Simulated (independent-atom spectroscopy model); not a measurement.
**Microprobe k-ratios of Tl₂Sn₂S₅**

Material: Tl₂Sn₂S₅, density 5.561 g/cm³ (from a DFT-relaxed cell). k-ratios are calculated against notional pure-element standards by Monte Carlo with 8000 tracks; absorption is included, secondary fluorescence is not, and H to Be give no line.

Beam 10 keV at normal incidence, take-off angle 40°.

```tsv
line	mass share (%)	k-ratio	k / mass fraction	escaping fraction	mean depth (nm)
Tl Mα	50.7	0.445	0.88	0.89	160
Sn Lα	29.4	0.268	0.91	0.87	140
S Kα	19.9	0.245	1.23	0.89	160
```

Run: 0.39 s of CPU time on 1 thread of Intel(R) Xeon(R) Processor @ 2.60GHz (shared host), peak memory 0.87 GiB. The time includes the standards where they had not yet been cached.
